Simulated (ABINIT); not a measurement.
The system is InP.

```
CELL_PARAMETERS angstrom
4.16811 0.00000 0.00000
-2.08406 3.60969 0.00000
0.00000 0.00000 6.83999
ATOMIC_POSITIONS crystal
In 0.33333 0.66667 0.00020
In 0.66667 0.33333 0.50020
P 0.33333 0.66667 0.37480
P 0.66667 0.33333 0.87480
```

Measurements of this composition are mostly on another form, of space group No. 216.

Base run:

* Program: ABINIT 10.8.3 (patched build)
* Functional: r2SCAN
* Potentials or basis: JTH PAW PBE v2.0
* Cutoff: 707 eV
* k mesh: 7 × 7 × 4
* Occupations: fermi-dirac, width 0.05 eV
* Spin: no spin polarisation

Its results: band gap on the k mesh 1.08 eV, direct; pressure -0.2 GPa.

Question: After a change of settings the same cell gave: band gap on the k mesh 0.54 eV, direct; pressure -1.2 GPa. Which change was it?
A. functional from r2SCAN to SCAN
B. functional from r2SCAN to PBE
C. functional from r2SCAN to PBEsol
D. functional from r2SCAN to PW91

Answer: C.

r2SCAN gives the wider gap, since meta-GGAs in the generalised Kohn-Sham scheme recover part of the derivative discontinuity.

Caveats: the PAW data sets were made with another functional, which shifts forces and pressure a little; spin-orbit coupling is left out, which moves the levels of the heavy elements.

Time and hardware: 11 timed runs behind this (inputs of 4 atoms) took 91 s to 4.3 min of wall time each (median 95 s), on one thread of Arm Neoverse V1. Of these: PBE single point, 95 s; PW91 single point, 1.7 min; PBEsol single point, 1.7 min; SCAN single point, 4.2 min; r2SCAN single point, 4.3 min. This isn't a like-for-like benchmark. The hosts were shared with other jobs, which can slow a run.
